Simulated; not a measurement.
## AgBr: settings compared

Launch command:

```bash
dft run input.yaml --threads 1 --pin off --max-ram 2560MiB --backend cpu --events-out ev --progress --plain --runs-dir out
```

Input:

```yaml
crystal:
  lattice:
    - [0.0, 2.862926, 2.862926]
    - [2.862926, 0.0, 2.862926]
    - [2.862926, 2.862926, 0.0]
  atoms:
    - { symbol: Br, position: [0.5, 0.5, 0.5] }
    - { symbol: Ag, position: [0.0, 0.0, 0.0] }
  symmetry: { tolerance: 0.0003 }
kpoints:
  mp_grid: { grid: [5, 5, 5], shift: [0, 0, 0] }
magnetization:
  spin_polarized: false
scf:
  occupations: { method: fermi_dirac }
hamiltonian:
  pseudopotentials: { kind: paw }
  xc: pbe
basis:
  ecutwfc: 420
output:
  forces: true
  stress: true
  eigenvalues: true
```

Origin of the cell: a database entry, scaled a little.

The smearing width isn't typed, so it takes its default of 0.1 eV.

Output of this run (shortened):

```
SCF iter   1: F=—  HF=-10374.336664 eV  Δρ=3.61e-4  dr2=1.95e-5
SCF iter   2: F=—  HF=-10374.338306 eV  Δρ=2.05e-4  dr2=7.92e-6
SCF iter   3: F=—  HF=-10374.338338 eV  Δρ=1.56e-4  dr2=9.78e-6
SCF iter   4: F=—  HF=-10374.338334 eV  Δρ=2.68e-5  dr2=2.00e-7
SCF iter   5: F=-10374.338335 eV  HF=-10374.338335 eV  Δρ=1.44e-5  dr2=8.65e-8
SCF iter   6: F=-10374.338335 eV  HF=-10374.338335 eV  Δρ=3.37e-6  dr2=2.66e-9
SCF 1 converged in 6 iterations: F = -10374.338335 eV  dr2 = 2.66e-9
SCF converged after 6 iterations
Free energy (F): -10374.338335 eV
Harris-Foulkes:  -10374.338335 eV  (|F-HF|=2.58e-9)
Internal energy: -10374.336829 eV  (E = F + TS)
E sigma→0 (E₀):  -10374.337582 eV
Entropy (-TS):   -0.001506 eV (-0.753 meV/atom)
Fermi energy:    8.777182 eV
--- Per-component energies (eV) ---
  E_band       = -359.078932
  E_kinetic    = 661.896344
  E_local      = -3314.004230  (includes V_loc(G=0)·N_el)
  E_nonlocal   = 153.899660
  E_hartree    = 1451.764153
  E_xc         = -447.653213
  E_vxc        = -336.209866  (∫ρ·V_xc dr)
  E_paw        = -6152.054666  (= ΣΔE_a)
  E_vpaw       = -428.186795  (= ΣTr[D̂ρ^β])
  E_aug_tail   = 0.000321  (compensation charges beyond the density's cutoff)
  E_ewald      = -2728.185197
  E_smearing   = -0.001506  (= −TS)
  Σ components = -10374.338335   (vs F -10374.338335, Δ=0.00e0)
--- Forces (eV/Å), atoms counted from 1 ---
  atom   1  Br     0.000000    -0.000000     0.000000
  atom   2  Ag    -0.000000    -0.000000     0.000000
  max |Σ_I F_I| component: 0.0 eV/Å
--- Stress (GPa, compression-positive) ---
        2.784420      -0.000000      -0.000000
       -0.000000       2.784420      -0.000000
       -0.000000       0.000000       2.784420
  P = ⅓ Tr σ = 2.7844 GPa (27.844 kbar)
```

The same input was run again with these changes:

1. `basis.ecutwfc` 420 → "300 eV"; `kpoints.mp_grid.grid` [5, 5, 5] → [4, 4, 4]
2. `scf.mixing.preconditioner` default → local_kerker
3. `scf.initial_density.chi_scale` default → 0.3
4. `basis.ecutwfc` 420 → "20 eV"; `scf.max_iter` default → 75

```csv
run,end,SCF iterations,P (GPa),max force component (eV/Å),moment (μB),ΔE(σ→0) (meV/atom)
base,converged,6,2.78,0.000,–,0
1,converged,6,2.98,0.000,–,70.21
2,converged,6,2.78,0.000,–,0.00
3,converged,8,2.78,0.000,–,0.00
4,input refused,0,–,–,–,–
```

Energies are compared only where functional, datasets, charge and starting cell are the same.

Not properties of the system: run 1 (too coarse or loose: `basis.ecutwfc` = "300 eV", `kpoints.mp_grid.grid` = [4, 4, 4]).

Run 1: the cutoff lies below the datasets' advice.

The base run took 1.2 s on 1 thread of Intel(R) Xeon(R) Platinum 8259CL CPU @ 2.50GHz (Skylake/Cascade Lake), with other jobs on the host, peak memory 0.35 GiB, from the program's own first density.
